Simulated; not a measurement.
# Gradients around a point defect in Al2O3 with phosphorus replacing O

Defect: phosphorus replacing O, cell charge -1, 40 atoms; a supercell of Al2O3 (corundum type, R-3c) built from a measured structure from the Crystallography Open Database (COD), with the ions relaxed around the defect (PBE).

Space group C2 (No. 5); a = 10.2604, b = 9.5210, c = 6.9987 Å, β = 95.85°.

```
site  Wyckoff  site symmetry       x       y       z
 Al1       4c              1  0.3519  0.0024  0.3919
 Al2       4c              1  0.8551  0.0015  0.4099
 Al3       4c              1  0.6096  0.2536  0.8973
 Al4       4c              1  0.5984  0.7509  0.8943
 Al9       4c              1  0.6674  0.9855  0.1247
Al10       4c              1  0.1461  0.0050  0.1050
Al11       4c              1  0.3964  0.7508  0.5965
Al12       4c              1  0.3991  0.2492  0.6091
   P       2a              2  0.5000  0.0825  0.0000
 O18       2a              2  0.5000  0.5964  0.0000
 O19       4c              1  0.2497  0.8479  0.4978
 O21       4c              1  0.6818  0.0768  0.3572
 O22       4c              1  0.1718  0.0788  0.3460
 O23       4c              1  0.4193  0.8173  0.8406
 O24       4c              1  0.4222  0.3364  0.8423
 O29       2b              2  0.5000  0.9063  0.5000
 O30       2b              2  0.5000  0.4055  0.5000
 O31       4c              1  0.7608  0.1544  0.0009
 O33       4c              1  0.3177  0.9161  0.1551
 O34       4c              1  0.8330  0.9248  0.1631
 O35       4c              1  0.5811  0.1794  0.6435
 O36       4c              1  0.5753  0.6740  0.6502
```

One atom of each set is listed; the run and its k-mesh use a cell of 40 atoms with edges of 7.00, 7.00, 7.00 Å.

Level of theory: DFT, PBE, plane waves and PAW, scalar-relativistic, 420 eV cutoff, Γ-centred 3×3×3 k-points, Fermi–Dirac smearing 0.01 eV, cell charge -1.

C_Q = eQV_zz/h, which is 24.18 MHz for Q = 1 b and V_zz = 10²¹ V/m²; η = (V_xx − V_yy)/V_zz.

Moments used: Q(27Al) = 146.6 mb; Q(17O) = -25.58 mb. A dash for C_Q marks nuclei without such a moment.

The last gradient column comes from a run on the pure host: its own cell of 10 atoms at the same lattice, PBE, 7×7×7 k-points, ions relaxed with PBE. Small differences can come from the two k-meshes. Its pressure is 7 GPa.

(1) What gradients do the nuclei at and around the defect feel?

Answers

(1) The run is not spin-polarised.

```csv
site,atoms alike,distance (Å),to the next image (Å),V_zz (10²¹ V/m²),η,C_Q (MHz),V_zz (η) in the pure host
P,1,0.00,7.00,0.85,0.69,–,O -3.88 (0.51)
Al9,2,2.06,5.27,-5.71,0.24,-20.2,0.56 (0.00)
Al3,2,2.14,5.08,-4.86,0.11,-17.2,0.56 (0.00)
O24,2,2.74,5.14,4.00,0.54,-2.47,-3.88 (0.51)
O33,2,2.76,4.60,-6.58,0.23,4.07,-3.88 (0.51)
O31,2,2.76,4.76,-3.16,0.85,1.96,-3.88 (0.51)
O23,2,2.85,5.07,-5.91,0.08,3.65,-3.88 (0.51)
O35,2,2.86,4.59,-3.38,0.67,2.09,-3.88 (0.51)
O21,2,2.96,5.04,3.84,0.90,-2.38,-3.88 (0.51)
Al12,2,3.24,4.76,-1.75,0.24,-6.19,0.56 (0.00)
Al1,2,3.36,4.44,-1.04,0.83,-3.69,0.56 (0.00)
Al4,2,3.42,4.41,-1.18,0.79,-4.19,0.56 (0.00)
Al2,2,4.47,5.22,-1.08,0.33,-3.84,0.56 (0.00)
O36,2,4.70,4.85,-3.72,0.59,2.30,-3.88 (0.51)
```

The nearest sites are listed, then the nearest (where missing) and the farthest of each element: 14 of 22 sites, with |V_zz| up to 4.06 on the others.

Against the pure host, among the host's own atoms, the gradient tensor moves most on Al9 at 2.06 Å, by 5.69 along its most changed direction (V_zz from 0.56 to -5.71, now along another axis); on O36, the farthest listed (4.70 Å), it moves by 0.54. On Al9, Al3, O24, O21, Al12, Al1, Al4 and Al2 the largest value lies along another axis than in the host, so the two V_zz can't be compared directly.

The impurity has 4 Al at 2.06–2.14 Å; also 2 Al at 3.24 Å.

The defect repeats with the cell of 40 atoms, so it feels its images. O36 lies about as near to a second image as to the first, so V_zz and η there (zeros too) aren't those beside a lone defect. The relaxation keeps the site symmetry 2 of the start, so the impurity can move only along its axis; a start off the site could end lower. A uniform background compensates the cell's charge. The cell keeps the host's lattice, and with the defect in it the PBE pressure is 18 GPa (in a charged cell this depends on the convention for the mean potential). Where η is near 1 the sign of V_zz means little.

Of two timed runs behind this (inputs of 10 to 40 atoms), the shorter took 36 s of wall time and the longer 4.6 min, on one thread of Arm Neoverse N1 or Arm Neoverse V2. Launch command: `dft run input.yaml --threads 1 --pin off --max-ram 3072MiB --backend cpu --events-out ev --progress --plain --runs-dir out`. The machines were shared, so the times are rough. The program was a development build.
